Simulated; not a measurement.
**Levels of theory for LaF3 (P6_3/mmc)**

All numbers come from a PAW code. No magnetic order and no zero-point or thermal motion.

Structure: LaF3 (P6_3/mmc) from a database structure, at its r2SCAN minimum. The symmetry is P6_3/mmc (No. 194, hexagonal); a = 4.159 Å, c = 7.341 Å in the conventional setting, 13.74 Å³ an atom. Around La lie 11 F at 2.40–2.71 Å; around F lie 4 La at 2.42–2.71 Å and 1 F at 2.50 Å; around F lie 3 La at 2.40 Å.

```cif
data_structure
_symmetry_space_group_name_H-M 'P6_3/mmc'
_symmetry_Int_Tables_number 194
_cell_length_a 4.1587
_cell_length_b 4.1587
_cell_length_c 7.3409
_cell_angle_alpha 90.000
_cell_angle_beta 90.000
_cell_angle_gamma 120.000
_cell_volume 109.95
loop_
_atom_site_label
_atom_site_type_symbol
_atom_site_symmetry_multiplicity
_atom_site_Wyckoff_symbol
_atom_site_fract_x
_atom_site_fract_y
_atom_site_fract_z
_atom_site_occupancy
La1 La 2 c 0.66667 0.33333 0.75000 1
F1 F 4 f 0.33333 0.66667 0.91996 1
F2 F 2 b 0.00000 0.00000 0.25000 1
```

Relaxed lattice by functional, symmetry kept:
```tsv
functional	k mesh	a (Å)	c (Å)	volume (Å³/atom)
PBE	6×6×4	4.198	7.384	14.09
r2SCAN	6×6×4	4.159	7.341	13.74
PBEsol	6×6×4	4.129	7.287	13.45
LDA	6×6×4	4.077	7.207	12.97
```

On this one geometry the levels give:

| level | k mesh | gap (eV) | kind | edges | least direct gap (eV) |
| --- | --- | --- | --- | --- | --- |
| LDA | 12×12×4 | 5.88 | indirect | Γ → K–Γ (0.06) | 5.97 |
| PBE+SOC | 12×12×4 | 5.82 | indirect | Γ → K | 5.89 |
| r2SCAN | 12×12×4 | 6.76 | indirect | Γ → K–Γ (0.06) | 6.84 |
| r2SCANh | 6×6×2 | 8.41 | indirect | Γ → H | 8.49 |
| HSE06 | 6×6×2 | 9.42 | indirect | Γ → H | 9.48 |
| DDH-PBE0 | 6×6×2 | 11.48 | indirect | Γ → H | 11.62 |
| PBE0 | 6×6×2 | 10.23 | indirect | Γ → H | 10.29 |

Wave cutoffs: 420 eV, 500 eV (r2SCAN, r2SCANh).
Points off the special ones are mesh points or PBE's searched band edges, reused at the other levels. PBE's own run along the path (5.91 eV) came before the search for the edges and missed one, so it isn't listed.

The HSE06 gap is indirect, 9.42 eV (Γ to H), below the direct gap of 9.48 eV at Γ.

Among these functionals the gap stays indirect.

r2SCAN (ground state on 6×6×4): The clamped-ion dielectric constant comes out as 2.75 along x and y, 2.78 along z. Born charges, averaged over directions: La +4.16, F -1.42 to -1.37 e. PBE (ground state on 6×6×4): The clamped-ion dielectric constant comes out as 2.92 along x and y, 2.96 along z. Born charges, averaged over directions: La +4.21, F -1.44 to -1.39 e.

On the PBEsol cell (a = 4.129 Å, c = 7.287 Å), with PBEsol: All optical modes at Γ are real, from 65 to 447 cm⁻¹ without the longitudinal term; this says nothing of other wave vectors. With the long-range field the highest mode reaches 458 cm⁻¹. The clamped-ion dielectric constant comes out as 2.97 along x and y, 3.01 along z. With the ions relaxed, ε⁰ is 18.6 along x and y, 17.1 along z. Born charges, averaged over directions: La +4.23, F -1.44 to -1.39 e.

Only the levels marked +SOC include spin-orbit coupling.

The meshes of the hybrids are coarse, so their gaps aren't converged to the digits shown.

Timing: 15 timed runs behind this took 6 to 94 s of wall time each (median 24 s), on 2 threads of AMD EPYC 7R13 (Zen 3), plus one NVIDIA H100 GPU for 5 of the runs. Of these: LDA single point (8 atoms), 6.1 s on 2 threads; r2SCAN single point (8 atoms), 13 s on 2 threads; PBE relaxation (8 atoms), 15 s on 2 threads; r2SCAN relaxation (8 atoms), 24 s on 2 threads; PBE0 single point (8 atoms), 41 s on one NVIDIA H100 GPU, with 2 threads; PBEsol phonon run, 90 s on 2 threads. Launch command of the longest: `dft run input.yaml --threads 2 --pin off --max-ram 20275MiB --backend cpu --events-out ev --progress --plain --runs-dir out`. This isn't a like-for-like benchmark. The hosts were shared, and the program was a development build.
